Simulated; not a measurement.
Runs of the program on WSeS. The cell holds a slab with vacuum, 6 atoms: a = 3.248 Å, b = 3.248 Å, c = 22.773 Å, α = 90.00°, β = 90.00°, γ = 120.00°.

| level | U | hubbard projectors | double counting | gap on the mesh (eV) | largest force (eV/Å) |
| --- | --- | --- | --- | --- | --- |
| PBEsol+U | W d U = 6 eV | ortho-atomic (the default) | fll (the default) | (a) | 0.11 |
| PBEsol+U | W d U = 2 eV | ortho-atomic (the default) | fll (the default) | 0.69 | 0.11 |
| PBEsol | - | - | - | 0.79 | 0.12 |
| PBEsol+U | W d U = 5 eV | ortho-atomic (the default) | fll (the default) | (b) | 0.11 |
| PBEsol+U | W d U = 3 eV | ortho-atomic (the default) | fll (the default) | 0.62 | 0.10 |
| PBEsol+U | W d U = 4 eV | ortho-atomic (the default) | fll (the default) | 0.54 | 0.10 |
| PBEsol+U | W d U = 8 eV | ortho-atomic (the default) | fll (the default) | 0.05 | 0.14 |
| PBEsol+U | W d U = 1 eV | ortho-atomic (the default) | fll (the default) | 0.75 | 0.12 |

Alike in all rows: task band structure; potentials or basis built-in PAW; no spin polarisation; cell as given; k mesh 9 × 9 × 2; cutoff (eV) 420; smearing fermi-dirac 0.05 eV.

Problem. Fill in the values left out.

Solution. (a) 0.27; (b) 0.42.

Caveats: spin-orbit coupling is left out, which moves the levels of the heavy elements; the PAW data sets come from PBE, with cores solved anew for the run's functional, which leaves a small shift of forces and pressure.

A k mesh can miss the band edges, and the runs leave out spin-orbit coupling on Se, W.

Wall times with 6 atoms in the input: PBEsol+U band structure (7 runs), 22 to 40 s each; PBEsol band structure, 34 s. They ran on 2 threads of Intel Xeon 6975P-C (Granite Rapids). Launch command: `dft run input.yaml --threads 2 --pin off --max-ram 5632MiB --backend cpu --events-out ev --progress --plain --runs-dir out`. Each time covers all that its run computed. The hosts were shared, so the times are rough. The program was a development build.
